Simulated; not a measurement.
# Li3Bi: where the heat goes in a short trajectory

Method: DFT PBEsol, scalar-relativistic, plane waves, PAW. Cutoff 420 eV, shifted (0.5, 0.5, 0.5 steps) 2×2×2 k-points, Fermi–Dirac smearing of 0.069 eV. The mesh is coarse. Spin–orbit coupling is left out, which can shift energies with elements as heavy as these. No spin polarisation.

16 atoms start on the lattice sites below (V = 305.5 Å³, 1.02 times the source cell's; static pressure -1.10 GPa, largest force component 0.00 eV/Å) with velocities drawn for 800 K; Langevin thermostat aiming at the same temperature, fixed cell, 53 steps of 0.75 fs.

```
Li Bi
1.0
     6.73530    0.00000    0.00000
     0.00000   -6.73530    0.00000
     0.00000    0.00000   -6.73530
Li Bi
12 4
Direct
  0.75000 0.75000 0.75000
  0.25000 0.25000 0.75000
  0.25000 0.75000 0.25000
  0.75000 0.25000 0.25000
  0.50000 0.00000 0.00000
  0.00000 0.50000 0.00000
  0.00000 0.00000 0.50000
  0.50000 0.50000 0.50000
  0.25000 0.25000 0.25000
  0.75000 0.75000 0.25000
  0.75000 0.25000 0.75000
  0.25000 0.75000 0.75000
  0.00000 0.50000 0.50000
  0.50000 0.00000 0.50000
  0.50000 0.50000 0.00000
  0.00000 0.00000 0.00000
```

| t (fs) | T (K) | kinetic energy (meV/atom) | potential energy over the first frame (meV/atom) | P with the kinetic part (GPa) |
| --- | --- | --- | --- | --- |
| 0.0 | 750 | 96.9 | 0.0 | -0.56 |
| 2.2 | 780 | 100.8 | 0.9 | -0.52 |
| 4.5 | 738 | 95.4 | 3.6 | -0.50 |
| 6.8 | 762 | 98.5 | 7.7 | -0.40 |
| 9.0 | 753 | 97.3 | 13.5 | -0.30 |
| 11.2 | 688 | 88.9 | 20.4 | -0.21 |
| 13.5 | 604 | 78.0 | 28.0 | -0.12 |
| 15.8 | 477 | 61.7 | 35.7 | -0.06 |
| 18.0 | 416 | 53.8 | 42.9 | 0.04 |
| 20.2 | 360 | 46.5 | 48.9 | 0.14 |
| 22.5 | 307 | 39.6 | 53.7 | 0.21 |
| 24.8 | 272 | 35.2 | 57.5 | 0.28 |
| 27.0 | 252 | 32.6 | 59.5 | 0.33 |
| 29.2 | 258 | 33.3 | 59.9 | 0.36 |
| 31.5 | 268 | 34.6 | 58.5 | 0.37 |
| 33.8 | 258 | 33.4 | 56.1 | 0.34 |
| 36.0 | 288 | 37.2 | 53.4 | 0.34 |
| 38.2 | 338 | 43.7 | 50.0 | 0.33 |

T counts 3N degrees of freedom. Means over every step of the second half, not only the rows shown: T = 292 K, kinetic energy 37.7 meV/atom, potential energy 55.3 meV/atom, P = 0.31 GPa.

Task: Does the potential energy follow equipartition for harmonic vibrations?

Result: In a harmonic crystal each vibration holds as much potential as kinetic energy on average; T is counted on all 3N degrees of freedom here, and the thermostat also drives the centre of mass, which has no potential energy, so the share is (N − 1)/N of the kinetic energy, 35.4 meV/atom. The run has 55.3, a ratio of 1.56. All modes start in phase at zero potential energy, and slow ones that pass their first turning point in this window can alone give an excess; anharmonic motion or disorder setting in would add to it. So short a run gives a rough mean. T is still well under the temperature that the thermostat aims for.

Task: Split the rise of pressure into the kinetic part and the rest. Can a thermal Grüneisen parameter be estimated?

Result: The program counts the kinetic part as N k_B T/V = 0.21 GPa. The pressure lies 1.41 GPa over the static one in all, so the forces add 1.20 GPa. For a harmonic mode with ω ∝ V^(−γ) and an amplitude that scales with the cell, the forces add (2γ − 2/3)U/V, which needs no equipartition; when U equals the kinetic energy K, this and the kinetic part 2K/(3V) sum to the Mie–Grüneisen γE_th/V. With U = N × 55.3 meV, γ = 1/3 + V ΔP_forces/(2U) = 1.63, for harmonic vibrations a mean over the modes weighted by their potential energy, for uniform scaling of the cell (in a layered or otherwise anisotropic crystal this differs from γ under hydrostatic pressure). Most solids fall between 1 and 3, and tetrahedral, framework and layered ones often lower; anharmonic motion and pressure swings in a cell of 16 atoms make this value uncertain by tenths or more.

Wall times with 16 atoms in the input: PBEsol single point, 1.6 s; PBEsol dynamics run, 50 s. They ran on 4 threads (processor not recorded). Launch command: `dft run input.yaml --threads 4 --pin off --max-ram 5120MiB --backend cpu --events-out ev --progress --plain --runs-dir out`. Each time covers all that its run computed. The program was a development build.
